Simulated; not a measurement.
Notes on TaCr2

```xyz
12
Lattice="4.9886 0.0000 0.0000 -2.4943 4.3203 0.0000 0.0000 0.0000 8.1661" Properties=species:S:1:pos:R:3 pbc="T T T"
Cr    2.4943    2.8773    2.0415
Cr   -1.2447    3.5988    6.1246
Cr    1.2496    0.7215    2.0415
Cr    0.0000    1.4430    6.1246
Cr    3.7390    0.7215    2.0415
Cr    1.2447    3.5988    6.1246
Ta   -0.0002    2.8803    0.5145
Ta    2.4941    1.4399    4.5975
Ta   -0.0002    2.8803    3.5686
Ta    2.4943    1.4404    7.6517
Cr    0.0000    0.0000    0.0000
Cr    0.0000    0.0000    4.0831
```

Level: PBE, no spin polarisation; 420 eV; 8×8×4 Γ-centred mesh; fermi-dirac occupations (width 0.1 eV); the program, fixed geometry.

(1) Metal or insulator?

(2) What does the stress say?

(3) Is it stable against the elements?

(4) Which atom feels the largest force, and which way?

(5) What do density and ELF say about some of the short contacts?

(6) Give the Bader charges.

Origin: a database entry at a rescaled volume. Caveats: no spin polarisation, so a magnetic state may lie lower; atoms or cell far from equilibrium.

## Answers

(1) It is a metal, with about 11 states/eV a cell as the mean within 0.25 eV of the Fermi level, mostly Cr d (74 %) and Ta d (19 %).

(2) The pressure is -11.3 GPa (compression positive), so with the atoms held at these fractions the cell would first shrink.

(3) -0.07 eV an atom against the elements' usual phases (free molecules for gases, crystals otherwise, with no correction for O₂ or N₂), so it is bound against them; other compounds may still compete. Relaxing would lower it.

(4) The largest is on Cr1 (and as large on other atoms): 0.48 eV/Å, components (0.00, -0.48, 0.00). It makes 30° with the line to a nearest neighbour, Cr5 at 2.49 Å, pointing towards it.

(5) Cr–Cr at 2.49 Å: least valence density 0.37 e/Å³ and ELF 0.28 there. Cr–Ta at 2.92 Å: least valence density 0.25 e/Å³ and ELF 0.33 there. Ta–Ta at 3.05 Å: least valence density 0.23 e/Å³ and ELF 0.28 there. Both are smooth PAW fields, read partly inside the augmentation spheres.

(6) Bader charges in e: Ta +0.55, Cr -0.28. In the mean Ta gives up most and Cr takes most.

The run behind this (12 atoms in its input) took 3.2 min (wall time) on one thread (processor not recorded). The program was a development build.
